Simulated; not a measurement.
WN2: equation of state with PBE

The system is WN2.

```
W N
1.0
     1.44500    0.83427    5.46667
    -1.44500    0.83427    5.46667
     0.00000   -1.66854    5.46667
W N
1 2
Direct
  0.00000 0.00000 0.00000
  0.82300 0.82300 0.82300
  0.17700 0.17700 0.17700
```

```yaml
Program: an electronic-structure code
Task: equation of state
Functional: PBE
Potentials_or_basis: built-in PAW
Cutoff: 420 eV
Density_cutoff: 1680 eV
k_mesh: 11 × 11 × 11
Occupations: fermi-dirac, width 0.05 eV
Spin: no spin polarisation
```

```yaml
Equilibrium_volume: "11.50 Å³/atom (rough: see the caveat)"
Bulk_modulus_at_fixed_shape_and_positions: 183 GPa (rough)
```

Energy against volume, from the lowest point:
```csv
volume (Å³/atom),energy (meV/atom)
12.390,0.00
12.653,21.61
12.917,47.40
13.180,76.99
13.444,109.88
13.708,145.80
13.971,184.36
```

All runs of the series together: 59 s on 2 threads of Intel(R) Xeon(R) Processor @ 2.50GHz (Skylake/Cascade Lake) (shared host).

Caveat: the minimum lies near or beyond the end of the volumes run; the cell was scaled at fixed shape and fractional positions, which overstates the stiffness of a crystal with free parameters, most of all of layers and chains. Spin-orbit coupling is left out, which matters for the levels of W.
